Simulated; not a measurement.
# AgBiSe$_{2}$: dependence on the functional

Method: plane-wave DFT with PAW. The atoms stay where they are, in a cell that isn't relaxed at these levels; pressure is positive in compression. Spin–orbit coupling is left out, which matters for the gaps of heavy elements.

```xyz
4
Lattice="2.0823 1.2022 6.5975 -2.0823 1.2022 6.5975 0.0000 -2.4045 6.5975" Properties=species:S:1:pos:R:3 pbc="T T T"
Ag    0.0000    0.0000    0.0000
Bi    0.0000    0.0000    9.8963
Se    0.0000    0.0000   14.6465
Se    0.0000    0.0000    5.1461
```

```
occupation rule : Gaussian smearing, 0.01 eV
spin treatment  : unpolarised
```

| functional | mesh | cutoff (eV) | gap on mesh (eV) | P (GPa) | largest force (eV/Å) |
| --- | --- | --- | --- | --- | --- |
| PBE | 12×12×12 | 420 | 0.20 | 0.4 | 0.655 |
| LDA | 12×12×12 | 420 | 0.07 | -5.2 | 0.482 |

(1) What do the runs give for PBEsol?

## Answers

(1) They give:

| functional | mesh | cutoff (eV) | gap on mesh (eV) | P (GPa) | largest force (eV/Å) |
| --- | --- | --- | --- | --- | --- |
| PBEsol | 12×12×12 | 420 | 0.12 | -3.2 | 0.545 |

Wall time of the runs with 4 atoms in the input: PBEsol single point, 15 s; LDA single point, 16 s; PBE single point, 17 s. They ran on 2 threads (processor not recorded). This isn't a like-for-like benchmark. The program was a development build.
